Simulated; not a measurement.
A crystal relaxed with r2SCAN in a plane-wave code has space group I4/m (No. 87) and a = 6.298 Å, c = 9.147 Å.

| atom | site | x | y | z |
| --- | --- | --- | --- | --- |
| K | 2b | 0.5000 | 0.5000 | 0.0000 |
| Rb | 4d | 0.5000 | 0.0000 | 0.2500 |
| Xx | 2a | 0.0000 | 0.0000 | 0.0000 |
| F | 4e | 0.0000 | 0.0000 | 0.2211 |
| F | 8h | 0.1621 | 0.2762 | 0.0000 |

With r2SCAN the valence top lies at N and the conduction bottom at Γ, 7.55 eV higher; the smallest vertical gap, at Γ, is 7.61 eV. The HSE06 gap is indirect, 8.82 eV (N to Γ), below the direct gap of 8.88 eV at Γ. Meshes: r2SCAN 6×6×6, HSE06 4×4×4.

Q: Which element is Xx?
A. La
B. Lu
C. Sc
D. Y

A: C. Xx is Sc: KRb2ScF6 (from a published structure). Around K lie 6 F at 2.55 Å; around Rb lie 8 F at 2.87–3.16 Å; around Sc lie 6 F at 2.02 Å; around F lie 1 Sc at 2.02 Å and 1 K at 2.55 Å and 4 Rb at 3.16 Å; around F lie 1 Sc at 2.02 Å and 1 K at 2.55 Å and 2 Rb at 2.87 Å.

Spin-unpolarised calculation; the starting structure is a published one, and the numbers are computed.

The meshes of the hybrids are coarse, so their gaps aren't converged to the digits shown.

Cost: 6 timed runs behind this (inputs of 10 atoms) took 13 to 99 s of wall time each (median 58 s), on 2 threads of AMD EPYC 7R13 (Zen 3), plus one NVIDIA H100 GPU for 2 of the runs. The hosts were shared, and the program was a development build.
